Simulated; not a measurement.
**Al₃Ni₅: iterations to self-consistency**

Theory: DFT PBE, scalar-relativistic, plane waves, PAW.

```
CELL_PARAMETERS angstrom
3.27785 -3.70047 0.00000
3.27785 3.70047 0.00000
0.00000 0.00000 3.72527
ATOMIC_POSITIONS crystal
Al 0.50000 0.50000 0.00000
Al 0.77874 0.22126 0.50000
Al 0.22126 0.77874 0.50000
Ni 0.00000 0.00000 0.00000
Ni 0.00000 0.50000 0.00000
Ni 0.50000 0.00000 0.00000
Ni 0.27589 0.27589 0.50000
Ni 0.72411 0.72411 0.50000
```

```
plane-wave cutoff : 420 eV
Γ-centred k-mesh  : 8×8×10
occupation rule   : Gaussian smearing, 0.1 eV
spin treatment    : unpolarised
```

Each run starts from superposed atomic densities and uses the program's default quasi-Newton mixer with a history of 8 with its automatic preconditioner, at most 120 iterations and the default threshold on the density residual; only the mixing step differs.

```csv
mixing step,iterations,converged,"density residual (eV) at iterations 1, 3, 5"
0.1,14,yes,7.4 0.97 0.53
0.2,14,yes,7.4 1 0.7
0.6,13,yes,7.4 1.4 0.11
0.8,12,yes,7.4 0.8 0.15
1,14,yes,7.4 3 0.14
```

Cost: 5 runs of about 9.4 core-minutes in all, on Intel Xeon Processor @ 2.50GHz (Skylake/Cascade Lake) (shared hosts).